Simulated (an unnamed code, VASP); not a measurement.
**ZrB2: VASP beside the unnamed code**

The input INCAR:

```
PREC = Accurate ; ENCUT = 600
EDIFF = 1E-7 ; ISMEAR = -1
SIGMA = 0.15 ; LREAL = False
LASPH = True ; NELM = 100
ALGO = Normal ; ISIF = 3
LWAVE = False ; LCHARG = False
GGA = PE ; IBRION = 2
NSW = 80 ; EDIFFG = -0.001
```

The input KPOINTS:

```
regular mesh
0
Gamma
  15 15 12
```

POSCAR

```
ZrB2
1.0
    3.1711659775      0.0000000000      0.0000000000
   -1.5855829887      2.7463102961      0.0000000000
    0.0000000000      0.0000000000      3.5422975713
Zr B
1 2
Direct
    0.0000000000      0.0000000000      0.0000000000
    0.3333333333      0.6666666667      0.5000000000
    0.6666666667      0.3333333333      0.5000000000
```

Input for the unnamed code:

```yaml
crystal:
  lattice:
    - [3.1711659775, 0.0, 0.0]
    - [-1.5855829887, 2.7463102961, 0.0]
    - [0.0, 0.0, 3.5422975713]
  atoms:
    - { symbol: Zr, position: [0.0, 0.0, 0.0] }
    - { symbol: B, position: [0.3333333333, 0.6666666667, 0.5] }
    - { symbol: B, position: [0.6666666667, 0.3333333333, 0.5] }
basis:
  ecutwfc: 420
kpoints:
  mp_grid: { grid: [15, 15, 12] }
hamiltonian:
  xc: pbe
scf:
  occupations: { method: fermi_dirac, width: 0.15 }
output:
  forces: true
  stress: true
  eigenvalues: true
relax:
  adjacent_minimum: "off"
  f_tol: 0.001
  max_steps: 60
  cell: { stress_tol: 0.01 }
```

Alike in both runs: task relaxation of cell and atoms; functional PBE; k mesh 15 × 15 × 12; occupations fermi-dirac, width 0.15 eV; no spin polarisation.

|  | VASP | unnamed code |
| --- | --- | --- |
| version | VASP 6.6.1 | unnamed code |
| potentials or method | VASP PAW PBE potentials, release 64 (Zr_sv, B) | scalar-relativistic, plane waves, PAW |
| plane-wave cutoff (eV) | 600 | 420 |
| valence electrons in the cell | 18 | 18 |

|  | VASP | unnamed code | unnamed code less VASP |
| --- | --- | --- | --- |
| gap on the k mesh at the Fermi level, each at its own relaxed structure (eV) | none | none | - |
| relaxed volume (Å³/atom) | 10.29 | 10.29 | -0.005 |
| relaxed cell length with the largest relative difference (Å) | 3.543 | 3.542 | -0.0012 |

A gap of «none» marks a metal or a gap that the smearing closes.
